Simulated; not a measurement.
Input of a run:

Contents of input.yaml:

```yaml
crystal:
  lattice:
    - [-2.7796146958, 2.7796146958, 4.3369798791]
    - [2.7796146958, -2.7796146958, 4.3369798791]
    - [2.7796146958, 2.7796146958, -4.3369798791]
  atoms:
    - { symbol: S, position: [0.657789, 0.62288, 0.531695] }
    - { symbol: S, position: [0.365839, 0.907047, 0.038741] }
    - { symbol: S, position: [0.872238, 0.342173, 0.96869] }
    - { symbol: S, position: [0.078916, 0.120097, 0.453238] }
    - { symbol: Si, position: [0.004858, -0.00213, 0.002029] }
    - { symbol: Si, position: [0.74114, 0.251106, 0.490831] }
hamiltonian:
  xc: pbe
  pseudopotentials: { kind: paw }
kpoints:
  mp_grid: { grid: [7, 7, 7] }
scf:
  occupations: { method: fermi_dirac, width: 0.05 }
output:
  forces: true
  stress: true
  eigenvalues: true
  write_density: true
  write_potential: true
  elf: true
  volumetric_format: npy
```

Potentials or basis: built-in PAW.

The run is started by

```bash
$ dft run input.yaml --threads 2 --pin off --max-ram 5120MiB --backend cpu --events-out ev --progress --plain --runs-dir out
```

Q: Estimate the pressure.

A: 3.6 GPa.

Q: Estimate the largest force.

A: 1.564 eV/Å.

Forces in eV/Å, atoms in the order of the input:
```
S    0.340 -0.606  0.262
S   -1.211  0.646  0.585
S   -0.350 -0.187  0.185
S    0.328  0.720 -0.316
Si   0.630 -1.404 -0.277
Si   0.264  0.831 -0.439
```

Caveat: odd divisions of the mesh miss points on the zone boundary, where band edges often lie, so the gap on the mesh can be too wide.

Cost: the PBE single point behind this (6 atoms in its input) took 32 s of wall time on 2 threads of Arm Neoverse V1, with a peak memory of 0.65 GiB. The host was shared with other jobs. The program was a development build.
